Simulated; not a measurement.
# Na₂AlGeP₃O₁₂ — ²³Na NMR of the central transition

Cell: a computed structure from the Materials Project (it need not be an observed phase), taken as it stands.

Space group Cc (No. 9); a = 14.7263, b = 8.4257, c = 8.6981 Å, β = 124.16°.

```csv
site,Wyckoff,site symmetry,x,y,z
Na1,4a,1,0.5005,0.1134,0.7489
Na3,4a,1,0.7490,0.7497,0.4964
Al,4a,1,0.6058,0.7474,0.0612
Ge,4a,1,0.3957,0.2534,0.9432
P9,4a,1,0.6460,0.8921,0.7519
P10,4a,1,0.5019,0.4641,0.7537
P11,4a,1,0.3552,0.8899,0.7550
O15,4a,1,0.6382,0.8692,0.9179
O16,4a,1,0.0738,0.0658,0.9232
O17,4a,1,0.4571,0.8206,0.9291
O21,4a,1,0.3619,0.1227,0.0809
O22,4a,1,0.9212,0.9393,0.0749
O23,4a,1,0.5459,0.1839,0.0695
O27,4a,1,0.2533,0.1829,0.2278
O28,4a,1,0.5761,0.6460,0.2289
O29,4a,1,0.6462,0.9268,0.2269
O33,4a,1,0.7471,0.8147,0.7702
O34,4a,1,0.4213,0.3534,0.7694
O35,4a,1,0.3539,0.0765,0.7707
```

One atom of each set is listed; the run and its k-mesh use a cell of 38 atoms with edges of 8.48, 8.48, 8.70 Å.

The numbers come from a DFT calculation (PBE, plane waves and PAW, scalar-relativistic, 420 eV cutoff, Γ-centred 3×3×3 k-points, Fermi–Dirac smearing 0.02 eV).

²³Na has I = 3/2 and Q = 104.0 mb (Pyykkö 2018); at 21.1 T its Larmor frequency is ν₀ = 237.8 MHz. Only the quadrupole interaction is simulated: positions count from each site's isotropic chemical shift, and J coupling is left out, as are shift anisotropy and dipolar coupling, which fast spinning averages.

Question: Simulate the second-order pattern (fast magic-angle spinning, Gaussian broadening 0.09 kHz) of site Na1 (8 O at 2.28–2.67 Å).

Answer: The calculation gives C_Q = -4.04 MHz and η = 0.51, so ν_Q = 2.02 MHz and the centre of gravity lies at -7.87 ppm (-1.87 kHz).

(offset (kHz), height): (-4.729, 0), (-4.605, 0), (-4.480, 5), (-4.355, 8), (-4.230, 9), (-4.106, 9), (-3.981, 9), (-3.856, 9), (-3.731, 10), (-3.607, 14), (-3.482, 28), (-3.357, 30), (-3.232, 32), (-3.108, 34), (-2.983, 36), (-2.858, 39), (-2.733, 44), (-2.609, 52), (-2.484, 100), (-2.359, 100), (-2.234, 78), (-2.110, 72), (-1.985, 69), (-1.860, 69), (-1.735, 71), (-1.611, 77), (-1.486, 93), (-1.361, 99), (-1.237, 75), (-1.112, 65), (-0.987, 59), (-0.862, 54), (-0.738, 51), (-0.613, 48), (-0.488, 45), (-0.363, 43), (-0.239, 39), (-0.114, 11), (0.011, 0), (0.136, 0)

The largest force is 0.4 eV/Å, so the atoms aren't at the calculated equilibrium and relaxing them would move these values.

The run took 2.8 min of wall time (2.8 min of CPU time) and 1.1 GiB at its peak, on 1 thread of Arm Neoverse V1 (aarch64; 8 cores open to the job, memory cap 2.5 GiB, no GPU), a shared host with a load of 0.5 a core.
